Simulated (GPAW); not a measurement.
SbAs:

```
CELL_PARAMETERS angstrom
2.03271 1.17359 3.71659
-2.03271 1.17359 3.71659
0.00000 -2.34718 3.71659
ATOMIC_POSITIONS crystal
Sb 0.77090 0.77090 0.77090
As 0.22910 0.22910 0.22910
```

The cell is a database's computed one.

- Program: GPAW 26.7.0
- Task: single point
- Functional: PBEsol
- Potentials or basis: PAW data sets generated in the run's folder for this functional
- Cutoff: 600 eV
- Basis: pw
- k mesh: 8 × 8 × 8
- Occupations: fermi-dirac, width 0.05 eV
- Spin: no spin polarisation

On this cell: pressure -1.9 GPa; largest force 0.099 eV/Å; band gap on the k mesh none (metal or under the smearing width).

The same run follows on a disturbed copy (atoms moved at random, drawn with an rms of 0.05 Å):

```xyz
2
Lattice="2.0327 1.1736 3.7166 -2.0327 1.1736 3.7166 0.0000 -2.3472 3.7166" Properties=species:S:1:pos:R:3 pbc="T T T"
Sb    0.0511   -0.0581    8.5729
As   -0.0178    0.0026    2.5541
```

**Question.** What does the disturbed cell give?

**Answer.** The energy (extrapolated to zero smearing) moves by +7.1 meV/atom; pressure -2.1 GPa; largest force 0.334 eV/Å; band gap on the k mesh none (metal or under the smearing width).

Forces in eV/Å, atoms in the order of the input:
```
Sb  -0.261  0.206 -0.023
As   0.261 -0.206  0.023
```

Stress tensor (GPa, compression positive):
```
-1.37 -0.54  1.24
-0.54 -2.13 -1.01
 1.24 -1.01 -2.84
```

Cost: of two timed runs behind this (PBEsol single point; inputs of 2 atoms), the shorter needed 51 s of wall time and the longer 4.1 min, on one thread of Intel Xeon at 2.5 GHz (Skylake/Cascade Lake). The hosts were shared with other jobs.
